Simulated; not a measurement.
# TiOs: single point with PBE

TiOs:

```xyz
2
Lattice="3.0800 0.0000 0.0000 0.0000 3.0800 0.0000 0.0000 0.0000 3.0800" Properties=species:S:1:pos:R:3 pbc="T T T"
Os    0.0424    0.0309    0.0104
Ti    1.4700    1.5813    1.5009
```

The cell isn't the ideal one: atoms moved at random, drawn with an rms of 0.05 Å.

- Program: an electronic-structure code
- Task: single point
- Functional: PBE
- Potentials or basis: all-electron LAPW, scalar-relativistic
- Cutoff: 298 eV (chosen from the basis error)
- Basis error allowed: 0.001 eV/atom
- k mesh: 9 × 9 × 9
- Occupations: fermi-dirac, width 0.05 eV
- Spin: no spin polarisation

```
Pressure               : 5.1 GPa
Largest force          : 0.905 eV/Å
Band gap on the k mesh : none (metal or under the smearing width)
```

Forces in eV/Å, atoms in the order of the input:
```
Os  -0.823  0.078 -0.368
Ti   0.823 -0.078  0.368
```

Stress tensor (GPa, compression positive):
```
 4.63 -0.10  0.49
-0.10  5.34 -0.05
 0.49 -0.05  5.19
```

Levels at points of the mesh, in eV from the Fermi level:
```tsv
k point	band 26	band 27	band 28	band 29	band 30	band 31	band 32	band 33
(0.00, 0.00, 0.00)	-5.22	-1.37	-1.27	-1.27	1.77	1.92	3.62	3.62
```

Run time: 3.2 min on 1 thread of Arm Neoverse V2, with other jobs on the host, peak memory 1 GiB.

Spin-orbit coupling is left out, which matters for the levels of Os.
